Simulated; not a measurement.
The system is LaBi.

```xyz
2
Lattice="0.0000 3.2825 3.2825 3.2825 0.0000 3.2825 3.2825 3.2825 0.0000" Properties=species:S:1:pos:R:3 pbc="T T T"
Bi    3.2825    3.2825    3.2825
La    0.0000    0.0000    0.0000
```

Program: an electronic-structure code. Alike in all runs: potentials or basis built-in PAW; cell as given; cutoff (eV) 420; smearing fermi-dirac 0.05 eV.

Problem. Order these runs on this cell by their pressure, lowest first.
A. level PBEsol; spin off; k mesh 7 × 7 × 7; points for each segment of the path 14; mesh quality not flagged
B. level LDA; spin SOC, no magnetisation; k mesh 5 × 5 × 5; points for each segment of the path 14; mesh quality not flagged
C. level PBE; spin SOC, no magnetisation; k mesh 5 × 5 × 5; points for each segment of the path 14; mesh quality not flagged
D. level B3LYP; spin off; k mesh 4 × 4 × 4; mesh quality coarse

Solution. B (-1.8 GPa), A (-0.2 GPa), C (1.9 GPa), D (4.3 GPa).

Caveats: some runs use coarse meshes; the PAW data sets come from PBE, with cores solved anew for the run's functional, which leaves a small shift of forces and pressure (some runs); the magnetic or orbital state may not be the lowest (some runs); the thresholds are loose for stress (some runs).

Wall times with 2 atoms in the input: PBEsol band structure, 3 s; B3LYP single point, 15 s; PBE band structure with spin-orbit coupling, 23 s; LDA band structure with spin-orbit coupling, 24 s. They ran on 2 threads of Arm Neoverse V1 or Arm Neoverse V2. Each time covers all that its run computed. The hosts were shared with other jobs. The program was a development build.
